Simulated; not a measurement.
Structure: a 3-atom cell of K₂Te started from a crystallographic database, at its r2SCAN minimum. K is surrounded by 4 Te at 3.54 Å; Te is surrounded by 8 K at 3.54 Å.

Space group Fm-3m (No. 225). a = 8.182 Å, b = 8.182 Å, c = 8.182 Å, α = 90.00°, β = 90.00°, γ = 90.00°

| atom | site | symmetry | x | y | z |
| --- | --- | --- | --- | --- | --- |
| K | 8c | -43m | 0.2500 | 0.7500 | 0.7500 |
| Te | 4a | m-3m | 0.0000 | 0.0000 | 0.0000 |

The questions ask for values computed with an electronic-structure code on this geometry. Calculated for a static, non-magnetic cell.

Given (6×6×6 mesh): The r2SCAN gap is indirect, 2.59 eV (L to Γ), below the direct gap of 2.64 eV at Γ.

Task: How does the gap change from r2SCAN to LDA (6×6×6)?

Result: With LDA the valence top lies at L and the conduction bottom at Γ, 1.94 eV higher; the smallest vertical gap, at Γ, is 1.99 eV. The gap differs by -0.65 eV from r2SCAN's.

Task: What does DDH-PBE0 give for the gap (4×4×4 mesh)?

Result: DDH-PBE0 gives an indirect gap of 3.82 eV, from L to Γ; the least direct gap is 3.86 eV at Γ. The share of exact exchange is 0.287. The gap differs by +1.23 eV from r2SCAN's.

Task: Order these levels by the gap that they give, smallest first.
A. r2SCAN
B. HSE06
C. LDA
D. PBE
E. PBE0
F. DDH-PBE0
G. Hartree-Fock

Result: C (1.94 eV), D (2.18 eV), A (2.59 eV), B (2.94 eV), E (3.60 eV), F (3.82 eV), G (7.99 eV).

Task: What does G0W0@PBE with 1014 empty bands, a screening cutoff of 220 eV and a 4×4×4 mesh give?

Result: 3.62 eV (the shift on the mesh added to PBE's least gap). The quasiparticle gap on this mesh is 3.62 eV (L to Γ), against 2.18 eV from PBE: +1.44 eV. Renormalisation factors Z lie between 0.75 and 0.81. G0W0 values are finite-basis, finite-mesh values.

Task: What are ε∞ and the Born charges with r2SCAN?

Result: The clamped-ion dielectric constant comes out as 3.23 in all directions. Born charges, averaged over directions: K +0.95, Te -1.90 e.

Spin-orbit coupling is left out, which matters wherever the heavy atoms make up the band edges.

The meshes of the hybrids are coarse, so their gaps aren't converged to the digits shown.

Set aside, since their points miss a band edge that the other levels read or their mesh is too coarse: LC-ωPBE.

Time and hardware: 12 timed runs behind this (inputs of 3 atoms) took 1.5 s to 19 min of wall time each (median 37 s), on 2 threads of Intel Xeon Platinum 8488C (Sapphire Rapids). Among them: LDA single point, 1.5 s; PBE band structure, 3.2 s; r2SCAN single point, 3.5 s; r2SCAN relaxation, 13 s; PBE0 single point, 51 s; HSE06 single point, 57 s. Launch command: `dft run input.yaml --threads 2 --pin off --max-ram 2211MiB --backend cpu --events-out ev --progress --plain --runs-dir out`. Each time covers all that its run computed. The hosts were shared, and the program was a development build.
